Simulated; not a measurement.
**Bands of YHg**

```xyz
2
Lattice="3.7062 0.0000 0.0000 0.0000 3.7062 0.0000 0.0000 0.0000 3.7062" Properties=species:S:1:pos:R:3 pbc="T T T"
Y     1.8531    1.8531    1.8531
Hg    0.0000    0.0000    0.0000
```

Atom numbers follow the list: Y1, Hg2.

The cell is the one relaxed in the Materials Project (mp-2399), not relaxed further here; entries there can be hypothetical.

Spin polarisation is left out, and whether a magnetic state lies lower isn't shown here.

Level of theory: DFT, LDA, all-electron LAPW, Dirac equation with spin-orbit coupling.

The runs use a Γ-centred 11×11×11 k mesh, Fermi–Dirac smearing of 0.05 eV, basis error target 0.5 meV/atom, no spin polarisation.

Points in fractions of the reciprocal vectors of this cell: Γ (0, 0, 0), X (0, 0.5, 0), M (0.5, 0.5, 0), R (0.5, 0.5, 0.5). The path joins them by straight lines in the order Γ–X–M–Γ–R–X–R–M; legs that retrace an earlier one aren't tabulated. Energies are in eV from the Fermi level.

Question: Is there a gap?

Answer: none: bands cross the Fermi level, a metal.

Question: List the levels between -20 and 4.5 eV at the symmetry points.

Answer: 
Γ: -8.40 (×4), -7.87 (×2), -6.69 (×4), -6.33 (×2), 0.27 (×4), 3.28 (×2), 3.67 (×4), 3.80 (×2)
X: -8.34 (×2), -8.26 (×2), -6.63 (×2), -6.60 (×2), -6.37 (×2), -4.87 (×2), -3.60 (×2), 0.02 (×2), 0.83 (×2), 1.15 (×2), 3.45 (×2)
M: -8.42 (×2), -8.37 (×2), -6.82 (×2), -6.77 (×2), -6.20 (×2), -4.46 (×2), -0.83 (×2), -0.30 (×2), 0.52 (×2), 2.78 (×2), 2.83 (×2)
R: -8.25 (×4), -6.72 (×2), -6.15 (×4), -2.40 (×2), -1.98 (×2), -1.73 (×4)

Time and hardware: the run behind this (2 atoms in its input) took 2.7 min of wall time on one thread (processor not recorded). The program was a development build.
